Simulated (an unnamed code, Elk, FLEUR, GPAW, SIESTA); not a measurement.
Na2S: programs and potentials compared

```
S Na
1.0
     0.00000    3.27350    3.27350
     3.27350    0.00000    3.27350
     3.27350    3.27350    0.00000
S Na
1 2
Cartesian
  0.0000 0.0000 0.0000
  4.9102 4.9102 4.9102
  1.6367 1.6367 1.6367
```

Alike in all runs: task band structure; functional LDA; k mesh 7 × 7 × 7; occupations fermi-dirac, width 0.05 eV; no spin polarisation; no spin-orbit coupling. LDA stands for any of its common fits. Pressure is positive in compression and, in plane waves, holds the error of the finite cutoff. Gaps are the smaller of the mesh's and the band path's.

```json
{"program and potentials": "FLEUR, all-electron, FLAPW", "plane-wave cutoff (eV)": "-", "notes": "-", "band gap (eV)": "2.24", "pressure (GPa)": "-"}
{"program and potentials": "Elk, all-electron APW+lo", "plane-wave cutoff (eV)": "-", "notes": "-", "band gap (eV)": "2.24", "pressure (GPa)": "-"}
{"program and potentials": "GPAW, the program's PAW data sets (release 1.2.1) made for this functional", "plane-wave cutoff (eV)": "800", "notes": "6.67 valence electrons an atom on average", "band gap (eV)": "2.24", "pressure (GPa)": "-2.07"}
{"program and potentials": "SIESTA, files PseudoDojo sr-lda-0.4.1-standard, DZP (energy shift 0.003 Ry; two zetas on semicore shells)", "plane-wave cutoff (eV)": "-", "notes": "atomic basis; 8 valence electrons an atom on average", "band gap (eV)": "2.26", "pressure (GPa)": "-1.77"}
{"program and potentials": "unnamed code, all-electron LAPW, scalar-relativistic", "plane-wave cutoff (eV)": "-", "notes": "-", "band gap (eV)": "2.24", "pressure (GPa)": "-2.15"}
```

The band gap spans 2.24 (GPAW, the program's PAW data sets (release 1.2.1) made for this functional) to 2.26 eV (SIESTA, files PseudoDojo sr-lda-0.4.1-standard, DZP (energy shift 0.003 Ry; two zetas on semicore shells)), with all-electron results at 2.24. The pressure spans -2.15 (unnamed code, all-electron LAPW, scalar-relativistic) to -1.77 GPa (SIESTA, files PseudoDojo sr-lda-0.4.1-standard, DZP (energy shift 0.003 Ry; two zetas on semicore shells)), with all-electron results at -2.15. Rows in atomic bases carry the error of their basis and grid, which can be large.

The functional is the same throughout but for its coding, so the spread measures potentials, basis and numerics; runs on potential files found faulty are left out.

Wall time with 3 atoms in the input: LDA band structure in the unnamed code, 3.2 s on 2 threads. The hosts were shared, and the unnamed code was a development build.
